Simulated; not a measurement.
# Point defect: N interstitial in GeS2

All numbers below come from an electronic-structure code, DFT PBE+D3(BJ), scalar-relativistic, plane waves, PAW. Settings: 420 eV cutoff, 2×2×2 k-mesh, shifted by half a step, Gaussian smearing of 0.01 eV, collinear spin in charge 0, -2 alone.

Host crystal, relaxed:

```
CELL_PARAMETERS angstrom
3.48580 0.00000 0.00000
0.00000 3.48580 0.00000
0.00000 0.00000 10.84329
ATOMIC_POSITIONS crystal
Ge 0.00000 0.00000 0.50000
Ge 0.50000 0.50000 0.00000
S 0.00000 0.50000 0.86866
S 0.00000 0.50000 0.36866
S 0.50000 0.00000 0.63134
S 0.50000 0.00000 0.13134
```

Supercell of 24 atoms, rows in host cell vectors: 0 -2 0; -2 0 0; 0 0 -1. Atoms relax at the host's cell from a start displaced at random by 0.06 Å near the defect, so other minima may exist. The cell is small, so energies carry finite-size errors of tenths of an eV. The host's Kohn–Sham gap is 1.05 eV. Atoms are taken from and returned to the elements' standard states. Charged cells are corrected for image charges with the computed static dielectric tensor (mean 9.5) and aligned with the host's potential at far atoms (alignment terms reach 0.75 eV; the program doubts the alignment in some charges, where it is up to 0.75 eV). No band-filling term is added, and the Fermi level counts from the host's valence band top.

Defect: N interstitial at (0.000, 0.000, 0.000) of the host cell.

Task: What is the formation energy of the neutral defect?

Result: 2.72 eV.

Task: Does the neutral defect carry a moment, and how do its surroundings relax?

Result: It changes the cell's moment by 1.00 μB. The nearest neighbours before are 4 S at 2.25 Å, 4 Ge at 2.46 Å; after relaxation the atoms near the site are 1 S at 1.58 Å, 1 Ge at 1.84 Å, 1 S at 2.83 Å, 1 S at 2.93 Å; the largest move is 1.83 Å.

Task: Charges 0, -1, -2 were computed. Which is stable where in the gap?

Result: Among the charges computed the stable one is 0 at the valence band top, changing to -1 at 0.78 eV. In charge -2 the extra carrier would gain by moving to a band edge of the host, so it isn't bound in the gap. Other sites of the defect weren't tried. Levels between neighbouring charges: (0/-1) 0.78 eV, (-1/-2) 1.61 eV.

Cost: 4 runs of about 53 core-minutes in all, on Intel Xeon 6975P-C (Granite Rapids) (shared hosts).